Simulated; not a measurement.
Input and command of a plane-wave DFT calculation:

```yaml
crystal:
  lattice:
    - [-3.2184289111, 0.0, 0.0]
    - [-1.6092144555, -2.7872411973, 0.0]
    - [0.0, 0.0, 11.2360608832]
  atoms:
    - { symbol: Ga, position: [0.3333333333, 0.3333333333, 0.1454152339] }
    - { symbol: Ga, position: [0.3333333333, 0.3333333333, 0.6120405482] }
    - { symbol: Ga, position: [0.6666666667, 0.6666666667, 0.8453532054] }
    - { symbol: Ga, position: [0.6666666667, 0.6666666667, 0.3787278911] }
    - { symbol: "N", position: [0.3333333333, 0.3333333333, 0.7878353948] }
    - { symbol: "N", position: [0.3333333333, 0.3333333333, 0.3212100804] }
    - { symbol: "N", position: [0.6666666667, 0.6666666667, 0.0878974233] }
    - { symbol: "N", position: [0.6666666667, 0.6666666667, 0.5545227376] }
basis:
  ecutwfc: 420
kpoints:
  mp_grid: { grid: [10, 10, 3] }
hamiltonian:
  xc: pbe
scf:
  occupations: { method: gaussian, width: 0.05 }
output:
  forces: true
  stress: true
  eigenvalues: true
```

```bash
dft run input.yaml --threads 2 --pin off --max-ram 5120MiB --backend cpu --events-out ev --progress --plain --runs-dir out
```

Processor: Arm Neoverse V1, 2 threads, on a host shared with other jobs.

Q: Estimate time, memory and problem size.

A: About 7.9 s on 2 threads of Arm Neoverse V1, with other jobs on the host, peak memory 0.4 GiB. It solves 44 bands at 36 k points (the mesh reduced by symmetry) with about 1993 plane waves, in 8 SCF iterations.
